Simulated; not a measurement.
## Property card for BaSi$_{3}$Pt

Theory: DFT PBE, scalar-relativistic, plane waves, PAW.

Cutoff 420 eV; k points 12×12×12 on the computed 5-atom cell (Γ-centred); Gaussian smearing, width 0.10 eV; no spin polarisation.

The structure is relaxed at this level of theory with its symmetry kept. Whether it is the stable form of this composition wasn't checked.

The structure is tetragonal, space group I4mm (No. 107). The conventional cell has a = 4.440 Å, b = 4.440 Å, c = 10.086 Å, α = 90.00°, β = 90.00°, γ = 90.00°. Around Ba (site symmetry 4mm) lie 12 Si at 3.31 to 3.41 Å and 5 Pt at 3.48 to 3.55 Å. Si (site symmetry 4mm) has 1 Pt at 2.57 Å and 4 Si at 2.62 Å as nearest neighbours. Around Si (site symmetry 2mm) lie 2 Pt at 2.47 Å and 2 Si at 2.62 Å. Pt (site symmetry 4mm) has 5 Si at 2.47 to 2.57 Å as nearest neighbours.

| Quantity | Value |
| --- | --- |
| Volume per atom | 19.88 Å³ |
| Formation energy from the elements' standard states (uncorrected) | -0.624 eV/atom |
| Kohn–Sham band gap | none (metal) |
| Density of states at the Fermi level | 1.79 states/eV per cell |
| Löwdin character within 0.5 eV of the Fermi level | Si 3p 61 %, Pt 5d 13 %, Si 3s 10 %, unprojected 13 % |
| Bader charges (e) | Ba (1 in the cell) 1.17, Si (1 in the cell) -0.22, Si (2 in the cell) 0.25, Pt (1 in the cell) -1.45 |

Spin-orbit coupling is left out, which matters for the bands of heavy elements.

Cost: 1 run of about 4.1 core-minutes, on Arm Neoverse V2 (shared hosts).